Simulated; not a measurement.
Crystal: GaSe.

```
Se Ga
1.0
     1.88709    1.08951    8.70470
    -1.88709    1.08951    8.70470
     0.00000   -2.17902    8.70470
Se Ga
2 2
Direct
  0.57597 0.57597 0.57597
  0.75767 0.75767 0.75767
  0.95354 0.95354 0.95354
  0.04681 0.04681 0.04681
```

Measurements of this composition are mostly on another form, of space group No. 187.

Base run:

| Item | Value |
| --- | --- |
| Program | unnamed code |
| Functional | PBEsol |
| Potentials or basis | built-in PAW |
| Cutoff | 420 eV (not typed: the program's choice for these potentials) |
| k mesh | 8 × 8 × 8 |
| Occupations | gaussian, width 0.1 eV |
| Spin | no spin polarisation |

Its results: band gap on the k mesh 1.26 eV, direct; pressure -0.5 GPa; largest force 0.052 eV/Å.

The run is repeated on the same cell with these changes: functional from PBEsol to PBE. What comes out?

Band gap on the k mesh 1.34 eV, direct; pressure 1.9 GPa; largest force 0.279 eV/Å.

PBE binds less tightly than PBEsol, so the same cell stands under more pressure.

Caveats: the PAW data sets come from PBE, with cores solved anew for the run's functional, which leaves a small shift of forces and pressure (some runs).

A k mesh can miss the band edges.

Wall time of the runs with 4 atoms in the input: PBEsol single point, 9.2 s; PBE single point, 14 s. They ran on 2 threads of Arm Neoverse V2. Launch command: `dft run input.yaml --threads 2 --pin off --max-ram 5632MiB --backend cpu --events-out ev --progress --plain --runs-dir out`. This isn't a like-for-like benchmark. The hosts were shared, and the program was a development build.
